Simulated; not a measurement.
**H2SO4: a single-point run**

Aim: the field gradients at the nuclei of H2SO4, from a sound single-point run.

Program: an electronic-structure code. Level of theory: DFT, PBE, plane-wave PAW, default files, scalar-relativistic, frozen cores. These are calculated values, not measurements.

## 1. The starting structure

Symmetry: Cc, No. 9, monoclinic system. Conventional cell: a = 9.024 Å, b = 4.773 Å, c = 8.219 Å, α = 90.00°, β = 112.69°, γ = 90.00°. H (site symmetry 1) is surrounded by 1 O at 0.99 Å. H (site symmetry 1) is surrounded by 1 O at 0.98 Å. S (site symmetry 1) has 4 O at 1.43 to 1.59 Å as nearest neighbours. O (site symmetry 1) is surrounded by 1 S at 1.43 Å. O (site symmetry 1) is surrounded by 1 H at 0.99 Å. O (site symmetry 1) is surrounded by 1 H at 0.98 Å.

Structure file:

```
H S O
1.0
     4.51225   -2.38665    0.00000
     4.51225    2.38665    0.00000
    -3.17098    0.00000    7.58270
H S O
4 2 8
Direct
  0.60790 0.48369 0.60482
  0.48369 0.60790 0.10482
  0.28096 0.16366 0.91710
  0.16366 0.28096 0.41711
  0.89813 0.08541 0.74709
  0.08541 0.89813 0.24709
  0.72914 0.30340 0.88841
  0.73474 0.24565 0.57819
  0.24565 0.73474 0.07819
  0.30340 0.72914 0.38841
  0.24864 0.04273 0.79734
  0.94309 0.76701 0.68043
  0.76701 0.94309 0.18043
  0.04273 0.24864 0.29734
```

## 2. Running it

Contents of input.yaml:

```yaml
crystal:
  lattice:
    - [4.51225, -2.386651, 0.0]
    - [4.51225, 2.386651, 0.0]
    - [-3.170984, 0.0, 7.582702]
  atoms:
    - { symbol: H, position: [0.607896, 0.483691, 0.604822] }
    - { symbol: H, position: [0.483691, 0.607896, 0.104822] }
    - { symbol: H, position: [0.280962, 0.163658, 0.917105] }
    - { symbol: H, position: [0.163658, 0.280962, 0.417105] }
    - { symbol: S, position: [0.898131, 0.085411, 0.74709] }
    - { symbol: S, position: [0.085411, 0.898131, 0.24709] }
    - { symbol: O, position: [0.729141, 0.3034, 0.888413] }
    - { symbol: O, position: [0.734743, 0.245654, 0.578188] }
    - { symbol: O, position: [0.245654, 0.734743, 0.078188] }
    - { symbol: O, position: [0.3034, 0.729141, 0.388413] }
    - { symbol: O, position: [0.248643, 0.042732, 0.797341] }
    - { symbol: O, position: [0.94309, 0.767005, 0.680432] }
    - { symbol: O, position: [0.767005, 0.94309, 0.180432] }
    - { symbol: O, position: [0.042732, 0.248643, 0.297341] }
kpoints:
  mp_grid: { grid: [1, 1, 1] }
scf:
  occupations: { method: fermi_dirac, width: 0.02 }
  max_iter: 50
hamiltonian:
  xc: pbe
  pseudopotentials: { kind: paw, frozen_core: stored }
output:
  forces: true
  stress: true
  populations: true
  efg:
    quadrupole_moments_barn: { H: 0.00285783, S: -0.0694, O: -0.02558 }
```

On the command line:

```sh
> dft run input.yaml --threads 1 --pin off --max-ram 3072MiB --backend cpu --events-out ev --progress --plain --runs-dir out
```

**Question.** How will this run end, and is anything wrong with its input?

The program finished normally. That alone doesn't make the input a sound one.

In the input, kpoints.mp_grid.grid is [1, 1, 1]. The zone is sampled at a single point, which suits only large cells or molecules.

To check: set kpoints.mp_grid.grid to [5, 5, 3].

Time and hardware: of two timed runs behind this (inputs of 14 atoms), the shorter took 1.7 s of wall time and the longer 20 s, on one thread of Intel Xeon Platinum 8259CL (Skylake/Cascade Lake). The hosts were shared, and the program was a development build.
